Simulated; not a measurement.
# MnO2 (Pmmn): a series of runs

The runs below take MnO2 through single point, with r2SCAN, PBE.

Everything below comes from runs of the program. Logs are shortened: lines on timing, memory, paths and dates and some standing lists are left out, and cuts for length are marked.

## (1) Starting point

The structure is orthorhombic, space group Pmmn (No. 59). The conventional cell has a = 2.904 Å, b = 3.845 Å, c = 6.164 Å, α = 90.00°, β = 90.00°, γ = 90.00°. Mn (site symmetry mm2) has 6 O at 1.83 to 2.05 Å as nearest neighbours. O (site symmetry mm2) has 2 Mn at 1.83 Å as nearest neighbours. O (site symmetry mm2) is surrounded by 4 Mn at 1.98 to 2.05 Å.

Measurements of this composition are mostly on another form, of space group No. 136.

## (2) Single point, r2SCAN

Input file input.yaml:

```yaml
crystal:
  lattice:
    - [2.904158, 0.0, 0.0]
    - [0.0, 3.84481, 0.0]
    - [0.0, 0.0, 6.164264]
  atoms:
    - { symbol: Mn, position: [0.5, 0.5, 0.3433015] }
    - { symbol: Mn, position: [0.0, 0.0, 0.6566985] }
    - { symbol: O, position: [0.5, 0.0, 0.8375675] }
    - { symbol: O, position: [0.0, 0.5, 0.1624325] }
    - { symbol: O, position: [0.5, 0.0, 0.4217995] }
    - { symbol: O, position: [0.0, 0.5, 0.5782005] }
hamiltonian:
  xc: r2scan
  pseudopotentials: { kind: paw }
kpoints:
  mp_grid: { grid: [7, 5, 4] }
scf:
  occupations: { method: fermi_dirac, width: 0.05 }
output:
  forces: true
  stress: true
  eigenvalues: true
```

Potentials or basis: built-in PAW.

Run with:

```bash
dft run input.yaml --threads 2 --pin off --max-ram 5632MiB --backend cpu --events-out ev --progress --plain --runs-dir out
```

Standard output:

```text
Warning: RAYON_NUM_THREADS=2 ignored (pool sized by the plan → 2); use --threads N
Engine: dft, aarch64-unknown-linux-gnu
Pseudopotentials: kind: paw
Pseudopotential: Mn, paw, valence charge 15, recommended cutoff 500 eV (meta_gga), Mn.paw
Pseudopotential: O, paw, valence charge 6, recommended cutoff 500 eV (meta_gga), O.paw
Functional definition: r2SCAN
  parameter k0 = 0.174
  parameter k1 = 0.065
  parameter a1 = 4.9479
  exchange = r2scan_x(k0 = k0, k1 = k1, a1 = a1)
  correlation = r2scan_c
Crystal: 6 atoms, lattice volume = 68.830 Å³
Basis set: ecut = 500 eV, 1731 PW (Γ), exchange–correlation on 96×120×180 points (64 copies of the dense FFT grid, shifted against one another)
Bands: 33, of which v1, the nominal top of the filled ones, is band 27 counted from 1 (26 counted from 0)
Symmetry: 8 space group operations
Space group: Pmmn (ITA 59), of the structure as read, at distance tolerance 4.1e-5 Å
k-points: 36 of 140
Non-local potential: Mn, projectors of the file, l = 0: 3, l = 1: 2, l = 2: 3, l = 3: 1
Non-local potential: O, projectors of the file, l = 0: 2, l = 1: 2, l = 2: 1
PAW form: soft (Blöchl's): semilocal exchange-correlation on the pseudo side does not see the compensation charge
PAW frozen core: Mn, regenerated for the run's functional (the file was generated under x = pbe(κ = 0.804, μ = 0.2195149727645171), c = pbe(β = 0.06672455060314922))
PAW frozen core: O, regenerated for the run's functional (the file was generated under x = pbe(κ = 0.804, μ = 0.2195149727645171), c = pbe(β = 0.06672455060314922))
PAW one-centre angular grid: Mn, 590 points (default); XC on 160 Gauss nodes
PAW one-centre angular grid: O, 302 points (default); XC on 160 Gauss nodes
Initial density: superposition of atomic densities (neutral atoms: chi_scale 0, normalization atom), corrected by the library's trained network
Initial wavefunctions: pseudopotential atomic-orbital guess
Functional: x = r2scan, c = r2scan; τ floored in thin density (d = 2e-4 eV/Å³)
SCF iter   1: F=—  HF=-10078.998218 eV  |F-HF|=—  |Δ(HF+E_count)|=         —  Δρ=2.47e-2  dr2=2.35e-1  dr2_τ=2.31e-1  ethr=1.77e-3  ⟨swp⟩=6.6  Hψ=4734  notcnv=0
preconditioner: auto → LDOS  [metal: Δε(μ)=0.009 eV  Ē_g=8.543 eV  σ=0.050 eV  W_gap=0.04  n_scr=20 (ndim 8)  ℏωp=27.6 eV  f_vac=0.173  D(μ)=9.34/eV (n_scr^D=138)  β→1.0]
SCF iter   2: F=—  HF=-10079.164641 eV  |F-HF|=—  |Δ(HF+E_count)|=   1.66e-1  Δρ=1.31e-2  dr2=5.71e-2  dr2_τ=2.93e-3  ethr=4.34e-4  ⟨swp⟩=2.5  Hψ=2413  notcnv=0
SCF iter   3: F=—  HF=-10079.159602 eV  |F-HF|=—  |Δ(HF+E_count)|=   5.04e-3  Δρ=1.10e-2  dr2=3.08e-2  dr2_τ=1.27e-3  ethr=1.06e-4  ⟨swp⟩=2.3  Hψ=1982  notcnv=0
SCF iter   4: F=—  HF=-10079.152349 eV  |F-HF|=—  |Δ(HF+E_count)|=   7.25e-3  Δρ=2.89e-3  dr2=3.52e-3  dr2_τ=1.27e-4  ethr=5.70e-5  ⟨swp⟩=2.0  Hψ=1416  notcnv=0
SCF iter   5: F=—  HF=-10079.152159 eV  |F-HF|=—  |Δ(HF+E_count)|=   1.89e-4  Δρ=1.32e-3  dr2=9.51e-4  dr2_τ=4.54e-5  ethr=6.52e-6  ⟨swp⟩=2.3  Hψ=1852  notcnv=0
SCF iter   6: F=—  HF=-10079.152177 eV  |F-HF|=—  |Δ(HF+E_count)|=   1.74e-5  Δρ=5.91e-4  dr2=2.51e-4  dr2_τ=6.19e-6  ethr=1.76e-6  ⟨swp⟩=1.9  Hψ=1261  notcnv=0
SCF iter   7: F=—  HF=-10079.152159 eV  |F-HF|=—  |Δ(HF+E_count)|=   1.84e-5  Δρ=1.82e-4  dr2=2.59e-5  dr2_τ=1.28e-6  ethr=4.65e-7  ⟨swp⟩=1.5  Hψ=1207  notcnv=0
SCF iter   8: F=—  HF=-10079.152160 eV  |F-HF|=—  |Δ(HF+E_count)|=   1.31e-6  Δρ=6.28e-5  dr2=7.96e-7  dr2_τ=5.27e-8  ethr=4.79e-8  ⟨swp⟩=2.0  Hψ=1524  notcnv=0
SCF iter   9: F=—  HF=-10079.152160 eV  |F-HF|=—  |Δ(HF+E_count)|=   5.98e-8  Δρ=2.23e-5  dr2=2.61e-7  dr2_τ=8.62e-9  ethr=1.47e-9  ⟨swp⟩=2.0  Hψ=2134  notcnv=0
SCF iter  10: F=-10079.152160 eV  HF=-10079.152160 eV  |F-HF|=4.14e-9  |Δ(HF+E_count)|=   9.96e-9  Δρ=5.61e-6  dr2=8.46e-9  dr2_τ=1.19e-9  ethr=1.85e-10  ⟨swp⟩=5.1  Hψ=4818  notcnv=0
SCF 1 converged in 10 iterations: F = -10079.152160 eV  dr2 = 8.46e-9
SCF converged after 10 iterations
Free energy (F): -10079.152160 eV
Harris-Foulkes:  -10079.152160 eV  (|F-HF|=4.14e-9)
Internal energy: -10079.075966 eV  (E = F + TS)
E sigma→0 (E₀):  -10079.114063 eV
Entropy (-TS):   -0.076194 eV (-12.699 meV/atom)
Fermi energy:    7.375403 eV
--- Per-component energies (eV) ---
  E_band       = -805.831139
  E_kinetic    = 1295.429986
  E_local      = -7319.896489  (includes V_loc(G=0)·N_el)
  E_nonlocal   = 664.224871
  E_hartree    = 2998.071051
  E_xc         = -507.770727
  E_vxc        = -738.342631  (∫ρ·V_xc dr)
  E_paw        = -3245.327672  (= ΣΔE_a)
  E_vpaw       = -752.407789  (= ΣTr[D̂ρ^β])
  E_aug_tail   = 0.003887  (compensation charges beyond the density's cutoff)
  E_vtau       = 49.017968  (kinetic-family band-sum trace: ∫τ·v_τ [+ j·A + Jᵃ·Aᵃ] dr)
  E_ewald      = -3963.117022
  E_core_change = -0.693850  (= ΣΔE_core)
  E_smearing   = -0.076194  (= −TS)
  E_closure    = -0.000000  (closes the sum)
  Σ components = -10079.152160   (vs F -10079.152160, Δ=0.00e0)
--- Forces (eV/Å), atoms counted from 1 ---
  atom   1  Mn     0.00000000    -0.00000000    -2.56282583
  atom   2  Mn    -0.00000000     0.00000000     2.56282583
  atom   3  O      0.00000000     0.00000000    -3.40590071
  atom   4  O     -0.00000000    -0.00000000     3.40590071
  atom   5  O     -0.00000000    -0.00000000     0.50678766
  atom   6  O      0.00000000     0.00000000    -0.50678766
  max |Σ_I F_I| component: 8.88e-16 eV/Å
--- Stress (GPa, compression-positive) ---
      -27.715317       0.000000       0.000000
        0.000000     -16.539668       0.000000
        0.000000       0.000000     -23.185618
  P = ⅓ Tr σ = -22.4802 GPa (-224.802 kbar)
--- Band table (eV; the first three rows and the last of 36) ---
  k-point 0: bands = ["-75.6943", "-75.6881", "-43.1530", "-43.1476", "-43.1341", "-43.1192", "-43.1034", "-43.0738", "-13.6110", "-11.9865", "-11.8022", "-11.7830", "0.5707", "1.3024", "1.4063", "1.9016", "2.3284", "3.6760", "3.7071", "3.8165", "4.0743", "4.4777", "4.7324", "5.4015", "6.3878", "6.7866", "7.3439", "7.4859", "8.0820", "8.5162", "8.9520", "9.3418", "10.5133"]
  k-point 1: bands = ["-75.6943", "-75.6881", "-43.1530", "-43.1476", "-43.1341", "-43.1192", "-43.1034", "-43.0738", "-13.5928", "-12.0847", "-11.8508", "-11.6565", "0.5711", "1.2201", "1.6187", "1.9241", "2.2833", "3.6396", "3.7127", "3.8572", "4.1189", "4.4756", "4.4877", "5.3881", "6.3883", "6.7860", "7.3551", "7.4851", "8.0450", "8.5478", "8.9193", "9.3844", "10.4577"]
  k-point 2: bands = ["-75.6943", "-75.6881", "-43.1529", "-43.1476", "-43.1341", "-43.1193", "-43.1034", "-43.0738", "-13.5738", "-12.1620", "-11.8555", "-11.5958", "0.5715", "1.2106", "1.7606", "1.9527", "2.2333", "3.6087", "3.8347", "3.8974", "4.1275", "4.1584", "4.4731", "5.3741", "6.3888", "6.7854", "7.3772", "7.4694", "8.0119", "8.5754", "8.9030", "9.4145", "10.4128"]
  k-point 35: bands = ["-75.6838", "-75.6834", "-43.2454", "-43.2442", "-43.1209", "-43.1186", "-43.0851", "-43.0833", "-12.2145", "-12.0933", "-11.7105", "-11.6863", "0.2451", "0.4053", "2.0635", "2.0984", "2.1815", "2.7698", "2.8942", "3.3683", "3.9276", "3.9582", "4.5406", "4.5512", "6.7164", "6.7199", "7.1813", "7.1887", "7.9519", "7.9819", "9.7155", "9.7486", "10.2514"]
```

Wall time 7.9 s (2 threads of Arm Neoverse V1, shared host); peak memory 0.52 GiB.

Results:

- Free energy: -10079.1522 eV
- Pressure: -22.5 GPa
- Largest force: 3.406 eV/Å
- Band gap on the k mesh: none (metal or under the smearing width)

Forces on the atoms (eV/Å):
```
Mn   0.000  0.000 -2.563
Mn   0.000  0.000  2.563
O    0.000  0.000 -3.406
O    0.000  0.000  3.406
O    0.000  0.000  0.507
O    0.000  0.000 -0.507
```

Stress tensor (GPa, compression positive):
```
-27.72   0.00   0.00
  0.00 -16.54   0.00
  0.00   0.00 -23.19
```

Caveat: the run has no spin polarisation; semilocal functionals often make such compounds metallic where correlation or magnetic order opens a gap, which also shifts bond lengths; the PAW data sets come from PBE, with cores solved anew for the run's functional, which leaves a small shift of forces and pressure; forces of over 1 eV/Å show positions far from the minimum, so gaps and moduli don't describe the material at rest.

## (3) Single point, r2SCAN, collinear spin, ferromagnetic start

Changes to input.yaml since step 2:

```diff
@@ -6,4 +6,4 @@
   atoms:
-    - { symbol: Mn, position: [0.5, 0.5, 0.3433015] }
-    - { symbol: Mn, position: [0.0, 0.0, 0.6566985] }
+    - { symbol: Mn, position: [0.5, 0.5, 0.3433015], spin: 4.0 }
+    - { symbol: Mn, position: [0.0, 0.0, 0.6566985], spin: 4.0 }
     - { symbol: O, position: [0.5, 0.0, 0.8375675] }
@@ -15,2 +15,4 @@
   pseudopotentials: { kind: paw }
+magnetization:
+  spin_polarized: true
 kpoints:
```

Potentials or basis: built-in PAW.

Run with:

```bash
dft run input.yaml --threads 2 --pin off --max-ram 5632MiB --backend cpu --events-out ev --progress --plain --runs-dir out
```

It took 31 s on 2 threads of Arm Neoverse V1, shared host; peak memory 0.61 GiB.

It converged, with:

```
Free energy            : -10082.6227 eV
Pressure               : -12.6 GPa
Largest force          : 1.058 eV/Å
Band gap on the k mesh : none (metal or under the smearing width)
Net moment             : 6.00 μB per cell
Absolute moment        : 6.47 μB per cell
Site moments           : Mn +2.53; O +0.06, -0.02 μB
```

Forces on the atoms (eV/Å):
```
Mn   0.000  0.000 -0.298
Mn   0.000  0.000  0.298
O    0.000  0.000 -1.058
O    0.000  0.000  1.058
O    0.000  0.000  0.155
O    0.000  0.000 -0.155
```

Stress tensor (GPa, compression positive):
```
-16.97   0.00   0.00
  0.00 -10.60   0.00
  0.00   0.00 -10.14
```

Levels at points of the mesh, in eV from the Fermi level:
Spin up:
```csv
k point,band 26,band 27,band 28,band 29,band 30,band 31,band 32,band 33,band 34,band 35
"(0.00, 0.00, 0.00)",-1.71,-1.52,-1.03,-0.34,-0.15,0.80,0.84,2.55,2.89,6.87
"(0.00, 0.00, -0.50)",-1.73,-1.65,-0.90,-0.57,0.07,0.49,1.00,2.43,3.00,8.37
```
Spin down:
```
            k point  band 22  band 23  band 24  band 25  band 26  band 27
 (0.00, 0.00, 0.00)    -2.00    -1.75    -1.64     1.32     1.82     1.85
(0.00, 0.00, -0.50)    -2.20    -1.74    -1.67     1.32     1.82     1.90
```

Caveat: the magnetic or orbital state may not be the lowest; semilocal functionals often make such compounds metallic where correlation or magnetic order opens a gap, which also shifts bond lengths; only a ferromagnetic start was run, and an antiferromagnetic order may lie lower in energy; the PAW data sets come from PBE, with cores solved anew for the run's functional, which leaves a small shift of forces and pressure; forces of over 1 eV/Å show positions far from the minimum, so gaps and moduli don't describe the material at rest. With open d or f shells a metallic result of r2SCAN can be an artefact of self-interaction; +U or a hybrid may open a gap.

[end of part 1 of 2]
